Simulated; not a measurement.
Stability checks on a candidate for HfZrC2

It was relaxed at this level from a Materials Project cell.

These are results of DFT PBE, scalar-relativistic, plane waves, PAW, not measurements. Settings of the last relaxation (4-atom cell): 420 eV, 14×14×10 k points, Gaussian smearing of 0.10 eV, no spin polarisation.

Space group P4/mmm (No. 123). a = 3.309 Å, b = 3.309 Å, c = 4.680 Å, α = 90.00°, β = 90.00°, γ = 90.00°
```json
{"atom": "Zr", "site": "1d", "symmetry": "4/mmm", "x": "0.5000", "y": "0.5000", "z": "0.5000"}
{"atom": "Hf", "site": "1a", "symmetry": "4/mmm", "x": "0.0000", "y": "0.0000", "z": "0.0000"}
{"atom": "C", "site": "1b", "symmetry": "4/mmm", "x": "0.0000", "y": "0.0000", "z": "0.5000"}
{"atom": "C", "site": "1c", "symmetry": "4/mmm", "x": "0.5000", "y": "0.5000", "z": "0.0000"}
```

The zero of energy is the elements' standard structures at the same level; no fitted shifts are applied.

Q: These tests were run: energy against the elements; random kick, then relaxation without symmetry; phonons at Γ; elastic tensor. What do they show?

A:

```json
{"test": "energy against the elements", "result": "−0.89 eV/atom"}
{"test": "random kick, then relaxation without symmetry", "result": "returns"}
{"test": "phonons at Γ", "result": "lowest optical mode 179 cm⁻¹"}
{"test": "elastic tensor", "result": "least eigenvalue 162 GPa"}
```

It fails none of these tests. Competing phases weren't compared here. Phonons away from Γ weren't computed.

These runs have no spin–orbit coupling, which can matter for Hf. The reference form of C is held partly by dispersion forces, which this level lacks. The kick test ran on a coarse mesh. The run for the phonons used a 14×14×10 k mesh and Fermi–Dirac smearing of 0.15 eV. The run for the elastic tensor used a 14×14×10 k mesh and Fermi–Dirac smearing of 0.15 eV.

Wall times, where recorded: PBE single point (2 runs, 4 atoms), 2.4 to 9.1 s each; PBE cell relaxation (4 atoms), 92 s; PBE elastic-constant run (4 atoms), 5.1 min; PBE phonon run, 13 min. They ran on one thread of Arm Neoverse V1. Launch command: `dft run input.yaml --threads 1 --pin off --max-ram 2560MiB --backend cpu --events-out ev --progress --plain --runs-dir out`. Each time covers all that its run computed. The hosts were shared, and the program was a development build.
